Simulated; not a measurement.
# HfTc (Pm-3m): notebook

The runs below take HfTc through single point, with RPBE, PBE.

Everything below comes from runs of the program. Logs are shortened: lines on timing, memory, paths and dates and some standing lists are left out, and cuts for length are marked.

## 1. The structure

Symmetry: Pm-3m, No. 221, cubic system. Conventional cell: a = 3.270 Å, b = 3.270 Å, c = 3.270 Å, α = 90.00°, β = 90.00°, γ = 90.00°. Hf (site symmetry m-3m) has 8 Tc at 2.83 Å as nearest neighbours. Tc (site symmetry m-3m) is surrounded by 8 Hf at 2.83 Å.

## 2. Single point, RPBE

File input.yaml:

```yaml
crystal:
  lattice:
    - [3.27, 0.0, 0.0]
    - [0.0, 3.27, 0.0]
    - [0.0, 0.0, 3.27]
  atoms:
    - { symbol: Hf, position: [0.0, 0.0, 0.0] }
    - { symbol: Tc, position: [0.5, 0.5, 0.5] }
kpoints:
  mp_grid: { grid: [8, 8, 8] }
scf:
  occupations: { method: gaussian, width: 0.1 }
hamiltonian:
  xc: rpbe
  pseudopotentials: { kind: all_electron, lapw: { basis_error: 0.001 } }
output:
  forces: true
  stress: true
  eigenvalues: true
```

Potentials or basis: all-electron LAPW, scalar-relativistic.

Launch:

```sh
dft run input.yaml --threads 1 --pin off --max-ram 3072MiB --backend cpu --events-out ev --progress --plain --runs-dir out
```

Log:

```text
Warning: RAYON_NUM_THREADS=1 ignored (pool sized by the plan → 1); use --threads N
LAPW: plane waves up to 8.178 Å⁻¹, error target 1.0e-3 eV per atom; small_component_spin mean_spin; Tc in spheres of 1.370 Å, 25 of its electrons in bands, Dirac shells []; Hf in spheres of 1.462 Å, 36 of its electrons in bands, Dirac shells [] (how accurate: hamiltonian.pseudopotentials.lapw.basis_error, Limitations)
Engine: dft, aarch64-unknown-linux-gnu
Pseudopotentials: kind: all_electron
Pseudopotential: Hf, LAPW, valence charge 36, lapw/all_electron/scalar/gaussian/Hf, Koelling and Harmon's equation, gaussian nucleus
Pseudopotential: Tc, LAPW, valence charge 25, lapw/all_electron/scalar/gaussian/Tc, Koelling and Harmon's equation, gaussian nucleus
Functional definition: RPBE
  parameter kappa = 0.804
  parameter beta = 0.06672455060314922
  exchange = rpbe_x(kappa = kappa, mu = beta*pi^2/3)
  correlation = pbe_c(beta = beta)
Crystal: 2 atoms, lattice volume = 34.966 Å³
Basis set: ecut = 254.82814764081843 eV, 341 PW (Γ), exchange–correlation at level 2
Bands: 37, of which v1, the nominal top of the filled ones, is band 31 counted from 1 (30 counted from 0)
Symmetry: 48 space group operations
Space group: Pm-3m (ITA 221), of the structure as read, at distance tolerance 3.3e-5 Å
k-points: 35 of 512
Non-local potential: Hf, projectors of the file, none
Non-local potential: Tc, projectors of the file, none
Initial density: superposition of atomic densities (chi_scale 0.1, normalization cell, long waves kept (reshape's long-wave potential 0.00 eV rms))
Initial wavefunctions: plane waves of lowest kinetic energy (no species holds an atomic orbital)
Functional: x = rpbe, c = pbe(β = 0.06672455060314922)
iter 1 solved again at ethr=2.91e-3 eV; its pass at ethr=1.00e-1 eV (dr2=1.78e0 eV) is discarded
SCF iter   1: F=—  HF=-526897.579556 eV  |F-HF|=—  |Δ(HF+E_count)|=         —  Δρ=5.04e-2  dr2=1.78e0  ethr=2.91e-3  ⟨swp⟩=2.0  Hψ=8095  notcnv=0
preconditioner: auto → Kerker (q_TF=auto, 2.993 Å⁻¹)  [metal: Δε(μ)=0.030 eV  Ē_g=14.954 eV  σ=0.100 eV  W_gap=0.17  n_scr=18 (ndim 8)  ℏωp=35.0 eV  f_vac=0.000  D(μ)=2.97/eV (n_scr^D=32)]
SCF iter   2: F=—  HF=-526897.320505 eV  |F-HF|=—  |Δ(HF+E_count)|=   2.59e-1  Δρ=2.82e-2  dr2=3.00e-1  ethr=2.91e-3  ⟨swp⟩=2.0  Hψ=3900  notcnv=0
SCF iter   3: F=—  HF=-526897.081012 eV  |F-HF|=—  |Δ(HF+E_count)|=   2.39e-1  Δρ=2.28e-2  dr2=3.72e-1  ethr=4.91e-4  ⟨swp⟩=2.0  Hψ=4003  notcnv=0
SCF iter   4: F=—  HF=-526897.019869 eV  |F-HF|=—  |Δ(HF+E_count)|=   6.11e-2  Δρ=9.63e-3  dr2=6.24e-2  ethr=4.91e-4  ⟨swp⟩=2.0  Hψ=3524  notcnv=0
SCF iter   5: F=—  HF=-526897.013285 eV  |F-HF|=—  |Δ(HF+E_count)|=         —  Δρ=4.46e-3  dr2=1.26e-2  ethr=1.02e-4  ⟨swp⟩=2.0  Hψ=3870  notcnv=0
the basis was enlarged: its passes take 519.9 KiB over the memory plan, 1 of 1 planned eigensolver slots
SCF iter   6: F=—  HF=-526897.012025 eV  |F-HF|=—  |Δ(HF+E_count)|=   1.26e-3  Δρ=1.95e-3  dr2=2.75e-3  ethr=2.07e-5  ⟨swp⟩=2.0  Hψ=3873  notcnv=0
iter 7 solved again at ethr=1.57e-7 eV; its pass at ethr=4.51e-6 eV (dr2=9.59e-5 eV) is discarded
SCF iter   7: F=—  HF=-526897.011816 eV  |F-HF|=—  |Δ(HF+E_count)|=   2.10e-4  Δρ=6.65e-4  dr2=9.58e-5  ethr=1.57e-7  ⟨swp⟩=2.0  Hψ=6521  notcnv=0
SCF iter   8: F=—  HF=-526897.011836 eV  |F-HF|=—  |Δ(HF+E_count)|=   2.08e-5  Δρ=3.12e-4  dr2=5.97e-5  ethr=1.57e-7  ⟨swp⟩=2.0  Hψ=3873  notcnv=0
SCF iter   9: F=—  HF=-526897.011829 eV  |F-HF|=—  |Δ(HF+E_count)|=   6.87e-6  Δρ=9.04e-5  dr2=5.10e-6  ethr=9.79e-8  ⟨swp⟩=2.0  Hψ=3873  notcnv=0
SCF iter  10: F=-526897.011828 eV  HF=-526897.011828 eV  |F-HF|=8.95e-8  |Δ(HF+E_count)|=   1.28e-6  Δρ=1.37e-5  dr2=8.24e-8  ethr=8.36e-9  ⟨swp⟩=2.0  Hψ=3873  notcnv=0
SCF 1 converged in 10 iterations: F = -526897.011828 eV  dr2 = 8.24e-8
SCF converged after 10 iterations
Free energy (F): -526897.011828 eV
Harris-Foulkes:  -526897.011828 eV  (|F-HF|=8.95e-8)
Internal energy: -526897.001096 eV  (E = F + TS)
E sigma→0 (E₀):  -526897.006462 eV
Entropy (-TS):   -0.010732 eV (-5.366 meV/atom)
Fermi energy:    22.590766 eV
--- Per-component energies (eV) ---
  E_band       = -3883.232279
  E_kinetic    = 577576.507205
  E_xc         = -11941.334317
  E_electrostatic = -1092532.173984  (all electrons and nuclei)
  E_smearing   = -0.010732  (= −TS)
  E_closure    = 0.000000  (closes the sum)
  E_atoms      = -526878.526153  (free atoms, spherical and without spin; not in F)
  Σ components = -526897.011828   (vs F -526897.011828, Δ=0.00e0)
  Basis errors (estimates in eV, not in F): energy 2.6e-4 per atom: plane waves 2.2e-4 (1.1e-4 summed), levels above the bands 0.0e0, relativity 9.8e-8, radial functions 4.6e-5, core shells 1.4e-6; eigenvalues (radial functions only) 2.3e-6; not estimated: angular momenta, meshes, grids; target (lapw.basis_error) 1.0e-3; muffin-tin radii Tc 1.370 Å, Hf 1.462 Å
--- Forces (eV/Å), atoms counted from 1 ---
  atom   1  Hf    -0.00000000     0.00000000     0.00000000
  atom   2  Tc     0.00000000     0.00000000     0.00000000
  max |Σ_I F_I| component: 5.23e-30 eV/Å
--- Stress (GPa, compression-positive) ---
        3.043854       0.000000       0.000000
        0.000000       3.043854       0.000000
        0.000000       0.000000       3.043854
  P = ⅓ Tr σ = 3.0439 GPa (30.439 kbar)
--- Band table (eV; the first three rows and the last of 35) ---
  k-point 0: bands = ["-219.6194", "-219.6194", "-219.5754", "-219.5754", "-219.5754", "-177.8862", "-177.8862", "-177.8730", "-177.8730", "-177.8730", "-43.2909", "-38.4253", "-15.3398", "-15.3398", "-15.3398", "-6.9675", "-6.9675", "-6.9675", "11.6379", "11.6379", "11.6379", "11.6490", "11.6490", "11.6490", "11.6607", "15.7169", "18.7888", "18.7888", "22.3903", "22.3903", "22.3903", "25.9654", "25.9654", "29.2437", "29.2437", "29.2437", "31.7197"]
  k-point 1: bands = ["-219.6194", "-219.6194", "-219.5754", "-219.5754", "-219.5754", "-177.8862", "-177.8862", "-177.8730", "-177.8730", "-177.8730", "-43.2895", "-38.4239", "-15.3552", "-15.3368", "-15.3368", "-7.0224", "-6.9677", "-6.9677", "11.6345", "11.6394", "11.6394", "11.6431", "11.6500", "11.6500", "11.6586", "16.0502", "18.9578", "19.0365", "22.3485", "22.3485", "22.4965", "25.5388", "26.0953", "28.0190", "28.0190", "28.9995", "30.8332"]
  k-point 2: bands = ["-219.6194", "-219.6194", "-219.5754", "-219.5754", "-219.5754", "-177.8862", "-177.8862", "-177.8730", "-177.8730", "-177.8730", "-43.2860", "-38.4206", "-15.3921", "-15.3297", "-15.3297", "-7.1528", "-6.9681", "-6.9681", "11.6266", "11.6298", "11.6398", "11.6398", "11.6534", "11.6555", "11.6555", "16.9750", "19.4463", "19.6190", "22.2749", "22.2749", "22.7808", "24.4903", "26.2363", "26.4538", "26.4538", "28.3998", "29.4286"]
  k-point 34: bands = ["-219.6194", "-219.6194", "-219.5754", "-219.5754", "-219.5754", "-177.8862", "-177.8862", "-177.8730", "-177.8730", "-177.8730", "-43.2660", "-38.3878", "-15.4257", "-15.4257", "-15.4257", "-7.2637", "-7.2637", "-7.2637", "11.6329", "11.6329", "11.6329", "11.6383", "11.6631", "11.6631", "11.6631", "20.8283", "20.8283", "20.8283", "21.8066", "21.8066", "21.8066", "24.4412", "24.4412", "29.6109", "29.6109", "30.7736", "31.7274"]
```

Run time: 18 s. Hardware: 1 thread of Arm Neoverse V1, shared host; peak memory 0.34 GiB.

Results:

| Item | Value |
| --- | --- |
| Free energy | -526897.0118 eV |
| Pressure | 3.0 GPa |
| Band gap on the k mesh | none (metal or under the smearing width) |

## 3. Single point, PBE

Edit input.yaml of step 2 so:

```diff
@@ -11,5 +11,5 @@
 scf:
-  occupations: { method: gaussian, width: 0.1 }
+  occupations: { method: gaussian, width: 0.05 }
 hamiltonian:
-  xc: rpbe
+  xc: pbe
   pseudopotentials: { kind: all_electron, lapw: { basis_error: 0.001 } }
```

Potentials or basis: all-electron LAPW, scalar-relativistic.

Launch:

```sh
dft run input.yaml --threads 1 --pin off --max-ram 3072MiB --backend cpu --events-out ev --progress --plain --runs-dir out
```

Log:

```text
Warning: RAYON_NUM_THREADS=1 ignored (pool sized by the plan → 1); use --threads N
LAPW: plane waves up to 8.176 Å⁻¹, error target 1.0e-3 eV per atom; small_component_spin mean_spin; Tc in spheres of 1.370 Å, 25 of its electrons in bands, Dirac shells []; Hf in spheres of 1.462 Å, 36 of its electrons in bands, Dirac shells [] (how accurate: hamiltonian.pseudopotentials.lapw.basis_error, Limitations)
[... 4 set-up lines as earlier in the session ...]
Functional definition: PBE
[... 2 set-up lines as earlier in the session ...]
  exchange = pbe_x(kappa = kappa, mu = beta*pi^2/3)
[... 1 set-up line as earlier in the session ...]
Crystal: 2 atoms, lattice volume = 34.966 Å³
Basis set: ecut = 254.69601020580532 eV, 341 PW (Γ), exchange–correlation at level 2
Bands: 37, of which v1, the nominal top of the filled ones, is band 31 counted from 1 (30 counted from 0)
[... 2 set-up lines as earlier in the session ...]
k-points: 35 of 512
[... 4 set-up lines as earlier in the session ...]
Functional: x = pbe(κ = 0.804, μ = 0.2195149727645171), c = pbe(β = 0.06672455060314922)
iter 1 solved again at ethr=2.92e-3 eV; its pass at ethr=1.00e-1 eV (dr2=1.78e0 eV) is discarded
SCF iter   1: F=—  HF=-526878.039376 eV  |F-HF|=—  |Δ(HF+E_count)|=         —  Δρ=5.05e-2  dr2=1.78e0  ethr=2.92e-3  ⟨swp⟩=2.0  Hψ=8097  notcnv=0
preconditioner: auto → Kerker (q_TF=auto, 2.993 Å⁻¹)  [metal: Δε(μ)=0.038 eV  Ē_g=19.476 eV  σ=0.050 eV  W_gap=0.40  n_scr=18 (ndim 8)  ℏωp=38.2 eV  f_vac=0.000  D(μ)=3.46/eV (n_scr^D=32)]
SCF iter   2: F=—  HF=-526877.783272 eV  |F-HF|=—  |Δ(HF+E_count)|=   2.56e-1  Δρ=2.83e-2  dr2=3.04e-1  ethr=2.92e-3  ⟨swp⟩=2.0  Hψ=3901  notcnv=0
preconditioner: auto → Resta (q_TF=auto, 2.993 Å⁻¹)  ε∞=4.5  [insulator: Δε(μ)=0.085 eV  Ē_g=20.286 eV  σ=0.050 eV  W_gap=0.62  n_scr=18 (ndim 8)  ℏωp=38.2 eV  f_vac=0.000  D(μ)=1.40/eV (n_scr^D=6)  ε∞_Penn≈4.5]
SCF iter   3: F=—  HF=-526877.518743 eV  |F-HF|=—  |Δ(HF+E_count)|=   2.65e-1  Δρ=2.04e-2  dr2=2.89e-1  ethr=4.99e-4  ⟨swp⟩=2.0  Hψ=4047  notcnv=0
iter 4 solved again at ethr=2.03e-5 eV; its pass at ethr=4.74e-4 eV (dr2=1.24e-2 eV) is discarded
SCF iter   4: F=—  HF=-526877.467247 eV  |F-HF|=—  |Δ(HF+E_count)|=   5.15e-2  Δρ=5.80e-3  dr2=1.24e-2  ethr=2.03e-5  ⟨swp⟩=2.0  Hψ=6304  notcnv=0
SCF iter   5: F=—  HF=-526877.464998 eV  |F-HF|=—  |Δ(HF+E_count)|=         —  Δρ=2.87e-3  dr2=2.29e-3  ethr=2.03e-5  ⟨swp⟩=2.0  Hψ=3867  notcnv=0
the basis was enlarged: its passes take 404.7 KiB over the memory plan, 1 of 1 planned eigensolver slots
SCF iter   6: F=—  HF=-526877.462466 eV  |F-HF|=—  |Δ(HF+E_count)|=   2.53e-3  Δρ=1.06e-3  dr2=7.51e-4  ethr=3.75e-6  ⟨swp⟩=2.0  Hψ=3867  notcnv=0
SCF iter   7: F=—  HF=-526877.462424 eV  |F-HF|=—  |Δ(HF+E_count)|=   4.14e-5  Δρ=3.25e-4  dr2=3.32e-5  ethr=1.23e-6  ⟨swp⟩=2.0  Hψ=3867  notcnv=0
SCF iter   8: F=—  HF=-526877.462426 eV  |F-HF|=—  |Δ(HF+E_count)|=   1.75e-6  Δρ=1.57e-4  dr2=1.78e-5  ethr=5.44e-8  ⟨swp⟩=2.0  Hψ=3867  notcnv=0
SCF iter   9: F=—  HF=-526877.462422 eV  |F-HF|=—  |Δ(HF+E_count)|=   3.95e-6  Δρ=3.65e-5  dr2=7.87e-7  ethr=2.91e-8  ⟨swp⟩=2.0  Hψ=3867  notcnv=0
SCF iter  10: F=-526877.462422 eV  HF=-526877.462422 eV  |F-HF|=6.98e-9  |Δ(HF+E_count)|=   1.03e-7  Δρ=8.90e-6  dr2=3.53e-8  ethr=1.29e-9  ⟨swp⟩=2.0  Hψ=3867  notcnv=0
SCF 1 converged in 10 iterations: F = -526877.462422 eV  dr2 = 3.53e-8
SCF converged after 10 iterations
Free energy (F): -526877.462422 eV
Harris-Foulkes:  -526877.462422 eV  (|F-HF|=6.98e-9)
Internal energy: -526877.459032 eV  (E = F + TS)
E sigma→0 (E₀):  -526877.460727 eV
Entropy (-TS):   -0.003390 eV (-1.695 meV/atom)
Fermi energy:    22.493436 eV
--- Per-component energies (eV) ---
  E_band       = -3887.642385
  E_kinetic    = 577545.676660
  E_xc         = -11921.378143
  E_electrostatic = -1092501.757549  (all electrons and nuclei)
  E_smearing   = -0.003390  (= −TS)
  E_closure    = 0.000000  (closes the sum)
  E_atoms      = -526857.992424  (free atoms, spherical and without spin; not in F)
  Σ components = -526877.462422   (vs F -526877.462422, Δ=0.00e0)
  Basis errors (estimates in eV, not in F): energy 2.6e-4 per atom: plane waves 2.2e-4 (1.1e-4 summed), levels above the bands 0.0e0, relativity 6.2e-8, radial functions 4.3e-5, core shells 1.4e-6; eigenvalues (radial functions only) 2.3e-6; not estimated: angular momenta, meshes, grids; target (lapw.basis_error) 1.0e-3; muffin-tin radii Tc 1.370 Å, Hf 1.462 Å
--- Forces (eV/Å), atoms counted from 1 ---
  atom   1  Hf    -0.00000000     0.00000000     0.00000000
  atom   2  Tc     0.00000000    -0.00000000     0.00000000
  max |Σ_I F_I| component: 6.52e-30 eV/Å
--- Stress (GPa, compression-positive) ---
       -0.548605       0.000000       0.000000
        0.000000      -0.548605       0.000000
        0.000000       0.000000      -0.548605
  P = ⅓ Tr σ = -0.5486 GPa (-5.486 kbar)
--- Band table (eV; the first three rows and the last of 35) ---
  k-point 0: bands = ["-219.7503", "-219.7503", "-219.7066", "-219.7066", "-219.7066", "-177.9027", "-177.9027", "-177.8897", "-177.8897", "-177.8897", "-43.3824", "-38.4659", "-15.4279", "-15.4279", "-15.4279", "-7.0201", "-7.0201", "-7.0201", "11.5841", "11.5841", "11.5841", "11.5953", "11.5953", "11.5953", "11.6068", "15.6163", "18.6868", "18.6868", "22.2918", "22.2918", "22.2918", "25.8528", "25.8528", "29.1415", "29.1415", "29.1415", "31.6279"]
  k-point 1: bands = ["-219.7503", "-219.7503", "-219.7066", "-219.7066", "-219.7066", "-177.9027", "-177.9027", "-177.8897", "-177.8897", "-177.8897", "-43.3810", "-38.4645", "-15.4433", "-15.4250", "-15.4250", "-7.0754", "-7.0202", "-7.0202", "11.5807", "11.5856", "11.5856", "11.5894", "11.5963", "11.5963", "11.6047", "15.9502", "18.8557", "18.9354", "22.2508", "22.2508", "22.3985", "25.4270", "25.9835", "27.9171", "27.9171", "28.8960", "30.7338"]
  k-point 2: bands = ["-219.7503", "-219.7503", "-219.7066", "-219.7066", "-219.7066", "-177.9027", "-177.9027", "-177.8897", "-177.8897", "-177.8897", "-43.3775", "-38.4612", "-15.4803", "-15.4179", "-15.4179", "-7.2066", "-7.0206", "-7.0206", "11.5726", "11.5760", "11.5860", "11.5860", "11.5995", "11.6018", "11.6018", "16.8766", "19.3441", "19.5209", "22.1796", "22.1796", "22.6844", "24.3803", "26.1279", "26.3497", "26.3497", "28.2932", "29.3169"]
  k-point 34: bands = ["-219.7503", "-219.7503", "-219.7066", "-219.7066", "-219.7066", "-177.9027", "-177.9027", "-177.8897", "-177.8897", "-177.8897", "-43.3574", "-38.4282", "-15.5139", "-15.5139", "-15.5139", "-7.3182", "-7.3182", "-7.3182", "11.5790", "11.5790", "11.5790", "11.5842", "11.6094", "11.6094", "11.6094", "20.7443", "20.7443", "20.7443", "21.7075", "21.7075", "21.7075", "24.3337", "24.3337", "29.4913", "29.4913", "30.6277", "31.5703"]
```

Wall time 18 s (1 thread of Arm Neoverse V1, shared host); peak memory 0.34 GiB.

What came out:

```yaml
Free_energy: -526877.4624 eV
Pressure: -0.5 GPa
Band_gap_on_the_k_mesh: none (metal or under the smearing width)
```

Levels at points of the mesh, in eV from the Fermi level:
| k point | band 28 | band 29 | band 30 | band 31 | band 32 | band 33 | band 34 | band 35 |
| --- | --- | --- | --- | --- | --- | --- | --- | --- |
| (0.00, 0.00, 0.00) | -3.81 | -0.20 | -0.20 | -0.20 | 3.36 | 3.36 | 6.65 | 6.65 |
| (0.00, 0.00, -0.50) | -1.92 | -0.32 | -0.32 | -0.03 | 0.70 | 2.35 | 2.35 | 2.74 |
| (0.00, -0.50, -0.50) | -1.89 | -1.89 | 1.75 | 2.06 | 2.06 | 2.24 | 4.05 | 6.79 |
| (-0.50, -0.50, -0.50) | -1.75 | -0.79 | -0.79 | -0.79 | 1.84 | 1.84 | 7.00 | 7.00 |

The run has no spin-orbit coupling, so splittings on Hf are missing.
